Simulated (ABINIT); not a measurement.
Runs of ABINIT 10.8.3 (patched build) on Fe. Symmetry: Im-3m, No. 229, cubic system. Conventional cell: a = 2.886 Å, b = 2.886 Å, c = 2.886 Å, α = 90.00°, β = 90.00°, γ = 90.00°. Fe (site symmetry m-3m) is surrounded by 8 Fe at 2.50 Å. 

```csv
task,level,potentials or basis,k mesh,cutoff (eV),fine-grid cutoff,mesh quality,gap on the mesh (eV),pressure (GPa),moment (μB)
band structure,RPBE,JTH PAW PBE v2.0,13 × 13 × 13,707,1306.15 eV,not flagged,none,-4.4,(b)
single point,PBE,JTH PAW PBE v2.0,8 × 8 × 8,707,1306.15 eV,coarse,none,-8.1,2.36
single point,LDA,JTH PAW LDA v2.0,10 × 10 × 10,463,925.187 eV,not flagged,none,-,2.15
band structure,AM05,JTH PAW PBE v2.0,13 × 13 × 13,707,1306.15 eV,not flagged,none,-17.6,2.34
band structure,revPBE,JTH PAW PBE v2.0,13 × 13 × 13,707,1306.15 eV,not flagged,none,-6.0,2.29
band structure,PW91,JTH PAW PBE v2.0,13 × 13 × 13,707,1306.15 eV,not flagged,none,(c),2.23
single point,PBE,JTH PAW PBE v2.0,10 × 10 × 10,707,1306.15 eV,not flagged,none,-12.0,2.17
band structure,BLYP,JTH PAW PBE v2.0,13 × 13 × 13,707,1306.15 eV,not flagged,none,(a),2.21
```

Alike in all rows: spin collinear, ferromagnetic start; cell as given; smearing fermi-dirac 0.05 eV.

**Question.** Fill in the values left out.

**Answer.** (a) -2.8; (b) 2.31; (c) -10.9.

Caveats: some runs use coarse meshes; the PAW data sets were made with another functional, which shifts forces and pressure a little (some runs); so large a pressure means that the cell lies far from this level's equilibrium, or that cutoff or potentials fall short (some runs); the potentials were made for another functional, which shifts forces and pressure (some runs).

A gap of «none» marks a metal or a gap under the smearing width.

Wall times: LDA single point, 12 s; PBE single point (2 runs), 17 to 28 s each; RPBE band structure, 56 s; revPBE band structure, 61 s; PW91 band structure, 63 s; BLYP band structure, 74 s; AM05 band structure, 89 s. They ran on one thread of Arm Neoverse V1. Launch command: `abinit run.abi > log 2>&1`. Each time covers all that its run computed. The hosts were shared with other jobs.
